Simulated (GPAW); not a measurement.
Runs of GPAW 26.7.0 on BiBrO. The structure is tetragonal, space group P4/nmm (No. 129). Conventional cell: a = 3.916 Å, b = 3.916 Å, c = 8.077 Å, α = 90.00°, β = 90.00°, γ = 90.00°. Around Bi (site symmetry 4mm) lie 4 O at 2.32 Å. Around Br (site symmetry 4mm) lie 4 Bi at 3.18 Å and 4 O at 3.42 Å. Around O (site symmetry -4m2) lie 4 Bi at 2.32 Å. 

```csv
task,level,potentials or basis,smearing,maxiter,convergence,response ecut,response k mesh,response bands,gap on the mesh (eV),pressure (GPa),largest force (eV/Å)
single point,PBEsol,"PAW data sets generated in the run's folder for this functional, pw",fermi-dirac 0.05 eV,120,default,-,-,-,2.12,-1.7,0.15
dielectric tensor,PBEsol,"PAW data sets generated in the run's folder for this functional, pw",fermi-dirac 0.001 eV,150,-,80 eV,11 × 11 × 5,76,2.12,-,-
single point,LDA,"the program's PAW data sets (release 1.2.1) made for this functional, pw",fermi-dirac 0.05 eV,120,default,-,-,-,2.09,-4.4,(a)
dielectric tensor,LDA,"the program's PAW data sets (release 1.2.1) made for this functional, pw",fermi-dirac 0.001 eV,150,-,80 eV,11 × 11 × 5,76,2.09,-,-
```

Alike in all rows: no spin polarisation; cell as given; k mesh 6 × 6 × 3; cutoff (eV) 600.

Problem. Estimate the missing entries.

Solution. (a) 0.20.

Caveats: spin-orbit coupling is left out, which as a rule narrows the gap of such compounds by several tenths of an eV; an odd mesh through Γ misses points on the zone boundary, where band edges often lie; the cutoff is short for stress and forces, so pressures can be off by a GPa or more (some runs); the long-wavelength limit can be off by a per cent or two (some runs).

A k mesh can miss the band edges, and the runs leave out spin-orbit coupling on Bi, Br.

Runs at the PBE level aren't shown here.

Timing: 4 timed runs behind this (inputs of 6 atoms) took 51 s to 27 min of wall time each, on one thread of Arm Neoverse V1 or Intel Xeon Platinum 8488C (Sapphire Rapids). Among them: LDA single point, 51 s; PBEsol single point, 92 s. The times give a sense of scale, and aren't a controlled comparison. The hosts were shared with other jobs.
